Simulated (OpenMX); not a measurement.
**CuO in OpenMX: the effect of biaxial strain**

CuO:

```xyz
2
Lattice="0.0000 2.0319 2.1166 2.0319 0.0000 2.1166 2.0319 2.0319 0.0000" Properties=species:S:1:pos:R:3 pbc="T T T"
Cu    1.9021    1.9050    0.1219
O     2.1617    2.1588    1.9946
```

The cell comes from a database or a generator and needn't be the stable form of this composition.

Alike in all runs:

- Program: OpenMX 3.8.5
- Task: band structure
- Functional: PBE
- Potentials or basis: OpenMX 2013 PBE set, Cu6.0H-s3p2d2, O6.0-s2p2d1, grid cutoff 500 Ry
- k mesh: 9 × 9 × 9
- Occupations: fermi-dirac, width 0.05 eV
- Spin: no spin polarisation

```tsv
biaxial strain	pressure (GPa)
-4 %	46.9
-2 %	33.5
0 %	22.9
2 %	14.0
4 %	?
```

**Question.** What does the run with biaxial strain 4 % give?

**Answer.** Pressure 6.5 GPa.

Worked out: A parabola through the other rows of the pressure, of slope -2.65 GPa per % there, extrapolates to 7.6 GPa, against the run's 6.5.

Caveats: the basis of atomic orbitals isn't converged, which shifts pressures, moduli and gaps; an odd number of electrons without spin polarisation forces a metal; a magnetic or distorted state may lie lower; the run has no spin polarisation; the real-space grid is too coarse here: the forces don't sum to zero and aren't listed, and the energy moves when atoms move against the grid (some runs).

Time and hardware: 5 timed runs behind this (PBE band structure; inputs of 2 atoms) took 4.1 to 4.9 min of wall time each (median 4.4 min), on one thread of Intel Xeon at 2.5 GHz (Skylake/Cascade Lake). Launch command: `openmx CuO.dat -nt 1 > CuO.std`. The hosts were shared, so the times are rough.
